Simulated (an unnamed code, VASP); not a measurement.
## LaNiC2 in two plane-wave programs

One calculation is typed for both programs; each brings its own data sets. How far apart do they land? The two relaxations start from unlike cells of this crystal (the structure described is the unnamed code's start), so only their ends are compared.

Method: plane waves, with VASP 6.6.1 beside it; LDA, in the unnamed code.

### 1. The starting structure

The structure is orthorhombic, space group Amm2 (No. 38). The conventional cell has a = 3.958 Å, b = 4.562 Å, c = 6.200 Å, α = 90.00°, β = 90.00°, γ = 90.00°. Nearest to La lie 8 C at 2.80 to 2.83 Å and 6 Ni at 3.10 to 3.12 Å. Nearest to Ni lie 4 C at 1.98 to 2.04 Å and 6 La at 3.10 to 3.12 Å. C has 1 C at 1.37 Å and 2 Ni at 1.98 to 2.04 Å and 4 La at 2.80 to 2.83 Å nearest. Farther neighbours are not listed.

As a file:

```cif
data_structure
_symmetry_space_group_name_H-M 'P 1'
_symmetry_Int_Tables_number 1
_cell_length_a 3.9578
_cell_length_b 3.8487
_cell_length_c 3.8487
_cell_angle_alpha 72.686
_cell_angle_beta 90.000
_cell_angle_gamma 90.000
_cell_volume 55.97
loop_
_atom_site_label
_atom_site_type_symbol
_atom_site_fract_x
_atom_site_fract_y
_atom_site_fract_z
_atom_site_occupancy
La1 La 0.00000 0.00054 0.00054 1
Ni2 Ni 0.50000 0.61158 0.61158 1
C3 C 0.50000 0.45108 0.15180 1
C4 C 0.50000 0.15180 0.45108 1
```

### 2. VASP: relaxation of cell and atoms, LDA

The relaxed volume is the usual yardstick between codes: in a stiff, nearly cubic crystal its relative difference is about their pressure difference at one cell divided by the bulk modulus.

Lines of VASP's logs that name or quote its potential files are left out.

The input, INCAR:

```
SYSTEM = LaNiC2
PREC = Accurate
ENCUT = 600
EDIFF = 1E-07
NELM = 200
ISMEAR = 1
SIGMA = 0.25
LREAL = .FALSE.
ALGO = Normal
GGA = PW92
NBANDS = 20
LASPH = .TRUE.
LORBIT = 11
LWAVE = .FALSE.
LCHARG = .FALSE.
ISIF = 3
IBRION = 2
NSW = 80
EDIFFG = -0.005
GGA_COMPAT = .FALSE.
NELMIN = 4
LMAXMIX = 6
KPAR = 2
```

The input, POSCAR:

```
LaNiC2
1.0
    3.9197318879      0.0000000000      0.0000000000
    0.0000000000      2.2466883944      2.9893440901
    0.0000000000     -2.2466883944      2.9893440901
La Ni C
1 1 2
Direct
    0.0000000000      0.0004519925      0.0004519925
    0.5000000000      0.6119750465      0.6119750465
    0.5000000000      0.4521944057      0.1503775068
    0.5000000000      0.1503775068      0.4521944057
```

The input, KPOINTS:

```
Automatic mesh
0
Gamma
16 16 16
0 0 0
```

Potentials, in the order of the species: La, Ni and C (LDA family, release 64).

Run with:

```bash
> mpirun -np 2 vasp_std
```

Numbers of over 12 decimals in the logs are rounded to 6 here.

The log of the run:

```text
[banner, memory and clock lines left out]
running    2 mpi-ranks, on    1 nodes
 distrk:  each k-point on    1 cores,    2 groups
 distr:  one band on    1 cores,    1 groups

 POSCAR found type information on POSCAR LaNiC
 POSCAR found :  3 types and       4 ions
|                                                                             |
|               ----> ADVICE to this user running VASP <----                  |
|                                                                             |
|     You enforced a specific xc type in the INCAR file but a different       |
|     [... a line on the potential file left out ...]
|     I HOPE YOU KNOW WHAT YOU ARE DOING!                                     |
|                                                                             |

 LDA part: xc-table for (Slater(with rela. corr.)+PW92), standard interpolation
 POSCAR, INCAR and KPOINTS ok, starting setup
 FFT: planning ... GRIDC
 FFT: planning ... GRID_SOFT
 FFT: planning ... GRID
 WAVECAR not read
 entering main loop
       N       E                     dE             d eps       ncg     rms          rms(c)
DAV:   1     0.232346898009E+03    0.23235E+03   -0.12676E+04 27424   0.244E+03
DAV:   2     0.109199102719E+02   -0.22143E+03   -0.20526E+03 30856   0.331E+02
DAV:   3    -0.375620125128E+02   -0.48482E+02   -0.46736E+02 40824   0.158E+02
DAV:   4    -0.401979349632E+02   -0.26359E+01   -0.26011E+01 47012   0.419E+01
DAV:   5    -0.403407915769E+02   -0.14286E+00   -0.14231E+00 45456   0.860E+00    0.266E+01
DAV:   6    -0.546278486415E+02   -0.14287E+02   -0.40744E+02 34468   0.254E+02    0.653E+01
DAV:   7    -0.374419953104E+02    0.17186E+02   -0.63669E+01 34560   0.174E+02    0.157E+01
DAV:   8    -0.332609652236E+02    0.41810E+01   -0.22921E+01 42612   0.811E+01    0.445E+00
DAV:   9    -0.336403902970E+02   -0.37943E+00   -0.52464E+00 43188   0.162E+01    0.222E+00
DAV:  10    -0.336200503385E+02    0.20340E-01   -0.21684E-01 45252   0.436E+00    0.745E-01
DAV:  11    -0.336212695892E+02   -0.12193E-02   -0.21815E-02 43764   0.117E+00    0.400E-01
DAV:  12    -0.336213314643E+02   -0.61875E-04   -0.22193E-03 48032   0.440E-01    0.162E-01
DAV:  13    -0.336211717194E+02    0.15974E-03   -0.17129E-03 52392   0.512E-01    0.757E-02
DAV:  14    -0.336211703354E+02    0.13840E-05   -0.26320E-04 49060   0.205E-01    0.334E-02
DAV:  15    -0.336211668661E+02    0.34693E-05   -0.27004E-05 44680   0.668E-02    0.149E-02
DAV:  16    -0.336211667959E+02    0.70290E-07   -0.79907E-06 52060   0.324E-02    0.324E-03
DAV:  17    -0.336211666796E+02    0.11626E-06   -0.11135E-06 42320   0.129E-02    0.126E-03
DAV:  18    -0.336211666826E+02   -0.30368E-08   -0.15245E-07 26296   0.339E-03
   1 F= -.33621167E+02 E0= -.33619080E+02  d E =-.336212E+02
 curvature:   0.00 expect dE= 0.000E+00 dE for cont linesearch  0.000E+00
 trial: gam= 0.00000 g(F)=  0.394E-05 g(S)=  0.637E-05 ort = 0.000E+00 (trialstep = 0.100E+01)
 search vector abs. value=  0.103E-04
 bond charge predicted
       N       E                     dE             d eps       ncg     rms          rms(c)
DAV:   1    -0.336212249928E+02   -0.58313E-04   -0.17786E-03 42184   0.538E-01    0.776E-02
DAV:   2    -0.336214236943E+02   -0.19870E-03   -0.36450E-03 42904   0.817E-01    0.153E-01
DAV:   3    -0.336211585056E+02    0.26519E-03   -0.19387E-03 41824   0.617E-01    0.153E-02
DAV:   4    -0.336211604259E+02   -0.19204E-05   -0.78978E-05 46152   0.754E-02    0.102E-02
DAV:   5    -0.336211591109E+02    0.13150E-05   -0.72658E-06 46832   0.371E-02    0.322E-03
DAV:   6    -0.336211590685E+02    0.42392E-07   -0.15746E-06 46688   0.121E-02    0.867E-04
DAV:   7    -0.336211590578E+02    0.10688E-07   -0.17954E-07 34696   0.550E-03
   2 F= -.33621159E+02 E0= -.33619071E+02  d E =0.762483E-05
 trial-energy change:    0.000008  1 .order    0.000008   -0.000010    0.000026
 step:   0.2878(harm=  0.2878)  dis= 0.00008  next Energy=   -33.621168 (dE=-0.148E-05)
 bond charge predicted
       N       E                     dE             d eps       ncg     rms          rms(c)
DAV:   1    -0.336212017459E+02   -0.42677E-04   -0.90364E-04 42000   0.384E-01    0.553E-02
DAV:   2    -0.336213025279E+02   -0.10078E-03   -0.18528E-03 42716   0.582E-01    0.109E-01
DAV:   3    -0.336211678864E+02    0.13464E-03   -0.97943E-04 41272   0.441E-01    0.108E-02
DAV:   4    -0.336211689659E+02   -0.10795E-05   -0.41314E-05 46048   0.540E-02    0.758E-03
DAV:   5    -0.336211682463E+02    0.71962E-06   -0.39217E-06 47176   0.275E-02    0.236E-03
DAV:   6    -0.336211682167E+02    0.29586E-07   -0.80076E-07 39936   0.885E-03
   3 F= -.33621168E+02 E0= -.33619081E+02  d E =-.153410E-05
 curvature:  -0.14 expect dE=-0.389E-06 dE for cont linesearch -0.463E-08
 trial: gam= 0.20656 g(F)=  0.209E-05 g(S)=  0.618E-06 ort = 0.576E-06 (trialstep = 0.858E+00)
 search vector abs. value=  0.338E-05
 reached required accuracy - stopping structural energy minimisation
```

OUTCAR, selected parts (step 2):

```text
ion  position               nearest neighbor table
   1  0.000  0.000  0.000-   3 2.75   4 2.75   3 2.75   4 2.75   4 2.78   3 2.78   4 2.78   3 2.78
                             2 3.04   2 3.04   2 3.06   2 3.06   2 3.06   2 3.06
   2  0.500  0.612  0.612-   4 1.93   3 1.93   3 1.98   4 1.98   1 3.04   1 3.04   1 3.06   1 3.06
                             1 3.06   1 3.06
   3  0.500  0.452  0.150-   4 1.36   2 1.93   2 1.98   1 2.75   1 2.75   1 2.78   1 2.78
   4  0.500  0.150  0.452-   3 1.36   2 1.93   2 1.98   1 2.75   1 2.75   1 2.78   1 2.78

  LATTYP: Found a base centered orthorhombic cell.
 ALAT       =     4.4933767888
 B/A-ratio  =     1.3305557182
 C/A-ratio  =     0.8723354555

 Subroutine GETGRP returns: Found  4 space group operations
 (whereof  4 operations were pure point group operations)

The static configuration has the point symmetry C_2v.

 Found    657 irreducible k-points:

   k-points           NKPTS =    657   k-points in BZ     NKDIM =    657   number of bands    NBANDS=     20

   dimension x,y,z NGX =    32 NGY =   30 NGZ =   30
   dimension x,y,z NGXF=    64 NGYF=   60 NGZF=   60

   ENCUT  =  600.0 eV  44.10 Ry    6.64 a.u.   7.83  7.47  7.47*2*pi/ulx,y,z

   NELECT =      29.0000    total number of electrons

 k-points in reciprocal lattice and weights: Automatic mesh
   0.00000000  0.00000000  0.00000000       0.000
   0.06250000  0.00000000  0.00000000       0.000
   0.12500000  0.00000000  0.00000000       0.000
   0.18750000  0.00000000  0.00000000       0.000
   0.25000000  0.00000000  0.00000000       0.000
   0.31250000  0.00000000  0.00000000       0.000
   0.37500000  0.00000000  0.00000000       0.000
   0.43750000  0.00000000  0.00000000       0.000
   0.50000000  0.00000000  0.00000000       0.000
[...]
0.43750000  0.50000000  0.50000000       0.000
   0.50000000  0.50000000  0.50000000       0.000

 average (electrostatic) potential at core
       1 -93.8641       2 -82.3110       3 -49.8048       4 -49.8048

 E-fermi :   9.6259

 k-point     1 :       0.0000    0.0000    0.0000
  band No.  band energies     occupation
    ...
     10       6.1697      2.00000
     11       6.8338      2.00000
     12       7.2243      2.00000
     13       7.7670      2.00000
     14       8.5850      2.00000
     15       9.9341     -0.07090
     16      10.1383     -0.01357
     17      10.4627     -0.00002
     18      11.7134     -0.00000
     19      12.1338     -0.00000
    ...

 k-point     2 :       0.0625    0.0000    0.0000
  band No.  band energies     occupation
    ...
     10       6.2969      2.00000
     11       6.8286      2.00000
     12       7.2160      2.00000
     13       7.7326      2.00000
     14       8.5944      2.00000
     15       9.9677     -0.06581
     16      10.0964     -0.02297
     17      10.4091     -0.00009
     18      11.7055     -0.00000
     19      12.1331     -0.00000
    ...

 k-point     3 :       0.1250    0.0000    0.0000
  band No.  band energies     occupation
    ...
     10       6.5210      2.00000
     11       6.8116      2.00000
     12       7.1944      2.00000
     13       7.6390      2.00000
     14       8.6212      2.00000
     15       9.9973     -0.05657
     16      10.0636     -0.03279
     17      10.2520     -0.00227
     18      11.6788     -0.00000
     19      12.1321     -0.00000
    ...

  Total        0.0058010      0.0012113      0.0040168      0.0000000      0.0000000      0.0000000
  in kB        0.1765019      0.0368564      0.1222165      0.0000000      0.0000000      0.0000000
  external PRESSURE =       0.1118583 kB  Pullay stress =       0.0000000 kB

  energy-cutoff  :      600.00
  volume of cell :       52.66
      direct lattice vectors                 reciprocal lattice vectors
     3.919856311  0.000000000  0.000000000     0.255111392  0.000000000  0.000000000
     0.000000000  2.246832663  2.989449167     0.000000000  0.222535487  0.167254893
     0.000000000 -2.246832663  2.989449167     0.000000000 -0.222535487  0.167254893

 POSITION                                       TOTAL-FORCE (eV/Angst)
 -----------------------------------------------------------------------------------
      0.00000      0.00000      0.00275         0.000000     -0.000000      0.003325
      1.95993      0.00000      3.65890         0.000000     -0.000000     -0.003242
      1.95993      0.67821      1.80135         0.000000     -0.003294     -0.000042
      1.95993     -0.67821      1.80135         0.000000      0.003294     -0.000042
 -----------------------------------------------------------------------------------
    total drift:                                0.000000      0.000000      0.000319

  FREE ENERGIE OF THE ION-ELECTRON SYSTEM (eV)
  ---------------------------------------------------
  free  energy   TOTEN  =       -33.6211682167 eV

  energy  without entropy=      -33.6149054674  energy(sigma->0) =      -33.61908063

 reached required accuracy - stopping structural energy minimisation

 total charge
# of ion       s       p       d       f       tot
--------------------------------------------------
    1        2.039   5.661   0.788   0.192   8.679
    2        0.542   0.717   8.433   0.000   9.692
    3        0.869   1.602   0.000   0.000   2.472
    4        0.869   1.602   0.000   0.000   2.472
--------------------------------------------------
tot          4.320   9.582   9.221   0.192  23.314

[... 3 further parts left out ...]
```

This run has no spin polarisation, so a moment on Ni, if there is one, isn't seen. Its electron count is odd, so without a moment it is a metal by construction.

(Part 1 of 2 ends here.)

[Lines on the potential files, build, host, timing and source positions are cut from VASP's logs without a mark.]

[Logs are printed without paths, hosts, clocks, repeated set-up lines and the standing remarks that a program may print on its own settings, such as how far it seeks lower states.]

[Hosts, paths, dates, database ids (printed as entryN), source tags and the programs' standing remarks are cut or masked in the printed files.]

[VASP runs that did not converge can be left out without a line of their own.]
